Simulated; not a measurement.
## Relaxing PNO

Level of theory: DFT PBE, scalar-relativistic, plane waves, PAW. Cutoff 420 eV, Γ-centred k mesh, Gaussian smearing, no spin polarisation in the final step.

The start is a database structure of PNO, space group I2_12_12_1 (No. 24).

```xyz
6
Lattice="-2.2238 2.3886 3.5022 2.2238 -2.3886 3.5022 2.2238 2.3886 -3.5022" Properties=species:S:1:pos:R:3 pbc="T T T"
P     2.2238    1.1943    2.5274
P     0.0000    1.1943    4.4770
N     0.6317    0.0000    5.2533
N     1.5921    0.0000    1.7511
O     1.1119    1.7813    3.5022
O     1.1119    2.9958    0.0000
```

Steps on the 6×6×6 mesh (6 atoms). 5 of 7 steps are shown, and the free energy counts from the last. Trial steps that were taken back and renewals of the plane-wave basis can be among the rows.

```csv
step,ΔF (meV/atom),V (Å³/atom),P (GPa),largest force component (eV/Å)
1,12.1,12.40,7.89,0.527
2,4.8,12.66,4.07,0.312
3,2.5,12.93,0.26,0.064
5,0.1,12.91,0.48,0.041
7,0.0,12.97,0.06,0.010
```

A final relaxation ran on a 8×8×8 mesh. The relaxed crystal, I2_12_12_1 (No. 24):

```
P N O
1.0
    -2.27040    2.42639    3.53496
     2.27040   -2.42639    3.53496
     2.27040    2.42639   -3.53496
P N O
2 2 2
Cartesian
  2.2704 1.2132 2.5505
  0.0000 1.2132 4.5194
  0.6287 0.0000 5.3024
  1.6417 0.0000 1.7675
  1.1352 1.8039 3.5350
  1.1352 3.0489 0.0000
```

```json
{
 "Volume per atom": "12.98 Å³",
 "Density": "2.60 g/cm³",
 "Energy over the elements": "-1.098 eV/atom",
 "Gap on the 8×8×8 mesh": "5.05 eV"
}
```

Energies over the elements count from the elements' standard structures at the same level (N₂, O₂ as molecules), with no empirical corrections.

The final run used a 8×8×8 mesh on its 6-atom cell and 0.02 eV smearing.

Symmetry constrained the relaxation, so the result can be a saddle point.

Cost: 3 runs of about 2.3 core-minutes in all, on Arm Neoverse V2 (shared hosts).